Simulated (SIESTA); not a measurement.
**SiS2 under changes of volume**

One of the cells (22.339 Å³/atom); the others are scaled copies at fixed shape and fractional positions:

```
S Si
1.0
    -2.77961    2.77961    4.33698
     2.77961   -2.77961    4.33698
     2.77961    2.77961   -4.33698
S Si
4 2
Direct
  0.65799 0.62500 0.53299
  0.37500 0.90799 0.03299
  0.87500 0.34201 0.96701
  0.09201 0.12500 0.46701
  0.00000 0.00000 0.00000
  0.75000 0.25000 0.50000
```

The cell comes from a database or a generator and needn't be the stable form of this composition.

| Quantity | Value |
| --- | --- |
| Program | SIESTA 5.4.2 |
| Functional | LDA |
| Potentials or basis | PseudoDojo 0.4 standard (LDA files) |
| Basis | DZP (energy shift 0.003 Ry) |
| Grid cutoff | 500 Ry |
| Energy shift | 0.003 Ry |
| k mesh | 5 × 5 × 5 |
| Occupations | fermi-dirac, width 0.05 eV |
| Spin | no spin polarisation |

| volume (Å³/atom) | energy over the lowest point (meV/atom) | pressure (GPa) | gap on the mesh (eV) | largest force (eV/Å) |
| --- | --- | --- | --- | --- |
| 20.999 | 17.96 | 5.1 | 2.89 | 1.162 |
| 21.446 | ? | ? | ? | ? |
| 21.892 | 0.89 | 1.2 | 2.95 | 0.624 |
| 22.339 | 0.00 | -0.5 | 2.98 | 0.385 |
| 22.786 | 3.52 | -2.0 | 3.01 | 0.163 |
| 23.233 | 10.99 | -3.3 | 3.03 | 0.041 |
| 23.679 | 22.00 | -4.5 | 3.01 | 0.230 |

Q: What does the run at 21.446 Å³/atom give?

A: Energy over the lowest point 6.69 meV/atom; pressure 3.0 GPa; gap on the mesh 2.92 eV; largest force 0.882 eV/Å.

Worked out: A Birch-Murnaghan fit of order 3 (a polynomial in V^(-2/3)) to the other rows has its minimum at 22.20 Å³/atom with B0 = V·E''(V) = 81 GPa and B' = 4.4 at fixed shape and positions, which overstates the stiffness. It gives 6.68 meV/atom at 21.446 Å³/atom, against the run's 6.69, and -dE/dV = 3.0 GPa, against 3.0. A parabola through the other rows of the gap, of slope 1.76 eV per unit of ln V there, gives 2.93 eV, against the run's 2.92.

Energies are extrapolated to zero smearing.

Caveats: an odd mesh through Γ misses points on the zone boundary, where band edges often lie; the basis of atomic orbitals isn't converged, which shifts pressures, moduli and gaps; forces of over 1 eV/Å show positions far from the minimum, so gaps and moduli don't describe the material at rest (some runs).

Time and hardware: 7 timed runs behind this (LDA single point; inputs of 6 atoms) took 31 to 36 s of wall time each (median 32 s), on one thread of Arm Neoverse V2. Launch command of the longest: `siesta < SiS2.fdf > SiS2.out 2>&1`. The hosts were shared with other jobs, which can slow a run.
